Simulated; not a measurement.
Relaxing SiO2

These are results of an electronic-structure code, DFT PBEsol, scalar-relativistic, plane waves, PAW, not measurements. (420 eV cutoff, 6×6×6 k-mesh, Gaussian smearing of 0.02 eV, no spin polarisation)

What was changed: relaxed at -1 GPa.

Command:

```bash
dft run input.yaml --threads 2 --pin off --max-ram 5120MiB --backend cpu --events-out ev --progress --plain --runs-dir out
```

Input:

```yaml
crystal:
  lattice:
    - [-4.9571365635, 4.2976572648, 2.5692686601]
    - [4.9571365635, -4.2976572648, 2.5692686601]
    - [4.9571365635, 4.2976572648, -2.5692686601]
  atoms:
    - { symbol: Si, position: [0.8503383659, 0.5928149633, 0.4424633453] }
    - { symbol: Si, position: [0.150351618, 0.4078750207, 0.5575366547] }
    - { symbol: Si, position: [0.8503383659, 0.9078750207, 0.7575234026] }
    - { symbol: Si, position: [0.150351618, 0.0928149633, 0.2424765974] }
    - { symbol: O, position: [0.9221967022, 0.7682843807, 0.272041256] }
    - { symbol: O, position: [0.0623253086, 0.0623253086, 0.0] }
    - { symbol: O, position: [0.4962431246, 0.2682843807, 0.3460876784] }
    - { symbol: O, position: [0.4962431246, 0.6501554462, 0.727958744] }
    - { symbol: O, position: [0.1225390276, 0.2739638605, 0.3485751671] }
    - { symbol: O, position: [0.9253886935, 0.7739638605, 0.6514248329] }
    - { symbol: O, position: [0.0623253086, 0.5623253086, 0.5] }
    - { symbol: O, position: [0.9221967022, 0.1501554462, 0.6539123216] }
basis:
  ecutwfc: 420
kpoints:
  mp_grid: { grid: [6, 6, 6] }
hamiltonian:
  xc: pbesol
scf:
  occupations: { method: gaussian, width: 0.02 }
output:
  forces: true
  stress: true
  eigenvalues: true
relax:
  adjacent_minimum: "off"
  f_tol: 0.008
  max_steps: 50
  cell: { stress_tol: 0.08, p_target: -1.0 }
```

F is the free energy. Steps run on the plane waves of an earlier cell, but the last one, and at times one on the way, on a freshly chosen basis, so a repeated geometry can differ a little in energy. The relaxation lowers the enthalpy F + PV at the target pressure, so F itself can rise.

Steps:

```tsv
step	F − F(1) (eV)	largest force component (eV/Å)	V (Å³/atom)	P (GPa)
1	0.0000	0.085	18.245	-1.29
2	-0.0012	0.068	18.251	-1.18
3	0.0067	0.081	18.404	-0.94
4	0.0320	0.072	18.725	-1.08
5	0.0301	0.005	18.712	-0.99
6	0.0117	0.004	18.712	-0.85
7	0.0194	0.002	18.789	-0.98
8	0.0231	0.006	18.823	-1.02
9	0.0191	0.006	18.823	-1.01
```

Relaxed structure:

```cif
data_structure
_symmetry_space_group_name_H-M 'P 1'
_symmetry_Int_Tables_number 1
_cell_length_a 7.0992
_cell_length_b 7.0992
_cell_length_c 7.0992
_cell_angle_alpha 91.372
_cell_angle_beta 104.317
_cell_angle_gamma 136.783
_cell_volume 225.88
loop_
_atom_site_label
_atom_site_type_symbol
_atom_site_fract_x
_atom_site_fract_y
_atom_site_fract_z
_atom_site_occupancy
Si1 Si 0.85020 0.59310 0.44201 1
Si2 Si 0.15109 0.40819 0.55799 1
Si3 Si 0.85020 0.90819 0.75710 1
Si4 Si 0.15109 0.09310 0.24290 1
O1 O 0.95404 0.78496 0.28648 1
O2 O 0.03730 0.03730 0.00000 1
O3 O 0.49848 0.28496 0.33092 1
O4 O 0.49848 0.66756 0.71352 1
O5 O 0.11432 0.26430 0.35002 1
O6 O 0.91428 0.76430 0.64998 1
O7 O 0.03730 0.53730 0.50000 1
O8 O 0.95404 0.16756 0.66908 1
```

It takes space group Ima2 (No. 46, orthorhombic). Conventional cell: a = 9.919 Å, b = 8.711 Å, c = 5.229 Å, α = 90.00°, β = 90.00°, γ = 90.00°. Si (site symmetry 1) has 4 O at 1.61 to 1.62 Å as nearest neighbours. O (site symmetry 1) is surrounded by 2 Si at 1.62 Å. O (site symmetry 2) has 2 Si at 1.61 Å as nearest neighbours. O (site symmetry m) has 2 Si at 1.62 Å as nearest neighbours.

The run converged. It took 3 min on 2 threads of Intel(R) Xeon(R) Platinum 8259CL CPU @ 2.50GHz (Skylake/Cascade Lake), with other jobs on the host, peak memory 0.79 GiB.